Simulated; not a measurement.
LiNbO2: the gap against volume

LiNbO2, P6_3/mmc, a = 2.903 Å, c = 10.435 Å. The structure is a COD entry; whether it is the stable form wasn't checked. The program: r2SCAN, PAW, 500 eV, Γ-centred 12×12×4 mesh on 8 atoms, Gaussian smearing 0.02 eV; no spin polarisation. Shape and atoms are relaxed at each volume; x = ln(V/V0) with V0 = 9.522 Å³/atom. The gap is read at the mesh points alone.

```
      x gap y (eV)
-0.1278       1.963
-0.0943       1.929
-0.0619       1.899
-0.0305       1.870
 0.0000       1.844
 0.0296       1.819
 0.0583       1.796
 0.0953           ?
```

Problem. Fit a straight line to the other rows, give the volume deformation potential of the gap and its pressure coefficient, and predict the missing gap. B0 = 157.9 GPa.

Solution. Means x = -0.03237, y = 1.8743; Σ(Δx)² = 0.02693, ΣΔxΔy = -0.02410; the slope is their ratio. y = 1.8453 − 0.89490 x. The slope is the deformation potential a = dE_g/d ln V = -0.89 eV, and dE_g/dP = −a/B0 = 5.67 meV/GPa. With a term in x² added, the coefficient of x becomes -0.8516, 5 % less, which shows how far this figure hangs on the form. At x = 0.0953 the fit asked for gives 1.760 eV. The run gave 1.767 eV, so the fit is 0.007 eV too low, 3.6 % of the span of the series, against an rms of 0.002 eV on the fitted rows. The row lies outside the fitted range. With a term in x² added, a fit to the same known rows predicts 1.768 eV, so most of the miss is curvature that the known rows already hold.

Semilocal functionals give gaps under the measured ones; changes of the gap mostly carry over better.

Wall-clock times with 8 atoms in the input, where recorded: r2SCAN cell relaxation, 12 s on 2 threads of AMD EPYC 9R45 (Zen 5); r2SCAN fixed-volume relaxation (7 runs), 37 to 43 s each on 2 threads of Arm Neoverse V2. Launch command: `dft run input.yaml --threads 2 --pin off --max-ram 5120MiB --backend cpu --events-out ev --progress --plain --runs-dir out`. The times give a sense of scale, and aren't a controlled comparison. The hosts were shared with other jobs. The program was a development build.
